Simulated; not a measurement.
# Ba on a Cd site in CdTe

Level of theory: PBE, no spin polarisation, scalar-relativistic; plane waves to 420 eV (PAW set soft_2), k-mesh 2×2×2 shifted by half a step.

The relaxed host crystal (Kohn–Sham gap 0.58 eV):

```
Cd Te
1.0
     0.00000    3.31002    3.31002
     3.31002    0.00000    3.31002
     3.31002    3.31002    0.00000
Cd Te
1 1
Direct
  0.00000 0.00000 0.00000
  0.25000 0.25000 0.25000
```

Supercell of 32 atoms, rows of the matrix [[-1,-1,3],[-1,-1,-1],[3,-1,-1]] times the cell vectors; Ba on a Cd site at (0.000, 0.000, 0.000) in fractions of the cell above. Atoms are relaxed at the host's cell.

Problem. How does the lattice relax around the defect, and where do the electrons go?

Solution. Distances from the Ba atom (Å), by shell of the perfect crystal:

```csv
shell,perfect crystal,"relaxed, charge 0"
4 Te,2.87,3.28
```

```
charge  gap of the cell on the mesh (eV)           carriers
     0                              2.11  none in the bands
```

On this mesh the host's own supercell has a gap of 2.17 eV.

Formation energy of the neutral defect: -1.50 eV, taking atoms from and to the elements' standard states (no corrections for gases), so it belongs to those chemical potentials alone.

A negative value doesn't mean that the atoms enter by themselves: with the elements as reservoirs, compounds of them would form first.

Relaxed cell at charge 0:

```
CdTe Ba_Cd charge 0
1.0
     6.6200    6.6200   -6.6200
    -6.6200   -6.6200   -6.6200
    -6.6200    6.6200    6.6200
Ba Cd Te
1 15 16
Direct
  0.2500 0.7500 0.0000
  0.5053 0.4944 0.0000
  0.7500 0.2500 0.0000
  0.7500 0.7500 0.5000
  0.9944 0.7500 0.2553
  0.2500 0.4944 0.2553
  0.5056 0.2609 0.2556
  0.7609 0.0056 0.2556
  0.9944 0.0053 0.0000
  0.5053 0.7500 0.7444
  0.7391 0.4947 0.7447
  0.9947 0.4947 0.4891
  0.2500 0.2500 0.5000
  0.5056 0.0056 0.5109
  0.9947 0.2391 0.7447
  0.2500 0.0053 0.7444
  0.2500 0.4639 0.0000
  0.5012 0.2455 0.0000
  0.7455 0.0012 0.0000
  0.7545 0.5057 0.5045
  0.9988 0.4988 0.2443
  0.2500 0.2455 0.2512
  0.5361 0.0361 0.2861
  0.7455 0.7500 0.2512
  0.9639 0.7500 0.0000
  0.4943 0.4988 0.7488
  0.7545 0.2545 0.7557
  0.0057 0.2545 0.5045
  0.2500 0.0012 0.4955
  0.5012 0.7500 0.4955
  0.9988 0.9943 0.7488
  0.2500 0.7500 0.7139
```

Caveats: semilocal functionals make gaps too small, which shifts levels too; small supercell, so energies and levels can be off by tenths of an eV; the atoms kept the symmetry of the start, so a distorted state could lie lower.

Run times: 4 of the runs behind this (inputs of 2 to 32 atoms) took 1.4 s to 1.7 min of wall time each, on 8 threads of Arm Neoverse V2. Of these: PBE cell relaxation (2 atoms), 1.7 s; PBE single point (32 atoms), 14 s; PBE relaxation (32 atoms), 1.7 min. Launch command: `dft run input.yaml --threads 8 --pin off --max-ram 16384MiB --backend cpu --events-out ev --progress --plain --runs-dir out`. The times give a sense of scale, and aren't a controlled comparison. The machines were shared with other jobs. The program was a development build.
